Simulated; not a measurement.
CaS (Oldhamite):

```xyz
2
Lattice="0.0000 2.8430 2.8430 2.8430 0.0000 2.8430 2.8430 2.8430 0.0000" Properties=species:S:1:pos:R:3 pbc="T T T"
Ca    0.0000    0.0000    0.0000
S     2.8430    2.8430    2.8430
```

Program: an electronic-structure code. Alike in all runs: task single point; potentials or basis all-electron PAW datasets made for the crystal; no spin polarisation; cell as given; k mesh 6 × 6 × 6; smearing fermi-dirac 0.05 eV.

Problem. Order these runs on this cell by their band gap on the k mesh, lowest first.
A. level PBEsol; cutoff (eV) 240
B. level PBE0; cutoff (eV) 270
C. level HSE06; cutoff (eV) 270

Solution. A (2.23 eV), C (3.40 eV), B (4.10 eV).

A k mesh can miss the band edges.

Timing: 3 timed runs behind this (inputs of 2 atoms) took 3.7 to 69 s of wall time each, on 1 to 2 threads of AMD EPYC 7R43 (Zen 3) or Arm Neoverse V2. The hosts were shared with other jobs. The program was a development build.
